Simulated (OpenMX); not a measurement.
A run of OpenMX 3.8.5:

run.py

```python
from ase import Atoms
from ase.calculators.openmx import OpenMX
from ase.calculators.mixing import SumCalculator
from dftd3.ase import DFTD3

atoms = Atoms(['Ta', 'Ta', 'C'],
              cell=[[3.177209, 0.037326, -0.020799], [-1.556279, 2.645862, -0.008126], [-0.033124, -0.034068, 4.882374]],
              scaled_positions=[[0.6666666667, 0.3333333333, 0.74799], [0.3333333333, 0.6666666667, 0.25201], [0.0, 0.0, 0.0]],
              pbc=True)

def calculator():
    omx = OpenMX(
        label='Ta2C',
        command='openmx',
        nohup=True,
        xc='GGA-PBE',
        kpts=(11, 11, 7),
        system_currentdirectory='./',
        data_path='./DFT_DATA13',
        level_of_fileout=0,
        definition_of_atomic_species=[['Ta', 'Ta7.0-s3p2d2', 'Ta_PBE13'], ['C', 'C6.0-s2p2', 'C_PBE13']],
        atoms_speciesandcoordinates_unit='Ang',
        atoms_speciesandcoordinates=[['1', 'Ta', '0', '0', '0', 6.5, 6.5], ['2', 'Ta', '0', '0', '0', 6.5, 6.5], ['3', 'C', '0', '0', '0', 2.0, 2.0]],
        scf_spinpolarization='off',
        scf_electronictemperature=580.226,
        scf_energycutoff=400.0,
        scf_maxiter=100,
        scf_eigenvaluesolver='band',
        scf_mixing_type='rmm-diisk',
        scf_init_mixing_weight=0.05,
        scf_min_mixing_weight=0.001,
        scf_max_mixing_weight=0.3,
        scf_mixing_history=25,
        scf_mixing_startpulay=8,
        scf_criterion=1e-08,
        dos_fileout=True,
        dos_erange=(-10.0, 10.0),
        dos_kgrid=(14, 14, 9),
    )
    return SumCalculator([omx, DFTD3(method='pbe', damping='d3zero')])

atoms.calc = calculator()
print('forces_eV_A', atoms.get_forces().round(6).tolist())
print('energy_eV', round(atoms.get_potential_energy(), 6))
print('dispersion_eV', round(atoms.calc.mixer.calcs[1].get_potential_energy(atoms), 6))
```

Potentials or basis: OpenMX 2013 PBE set, Ta7.0-s3p2d2, C6.0-s2p2, grid cutoff 400 Ry.

Run with:

```console
$ python run.py > run.log
$ DosMain Ta2C.Dos.val Ta2C.Dos.vec < dos.in
$ DosMain Ta2C.Dos.val Ta2C.Dos.vec < pdos.in
```

Hardware: 1 thread of Arm Neoverse V1, with other jobs on the host.

**Question.** How long does it take, and how much memory?

**Answer.** Wall time 2.3 min on 1 thread of Arm Neoverse V1, on a shared host, peak memory 0.72 GiB. Counts: k points 424, basis 46, scf iterations 18.
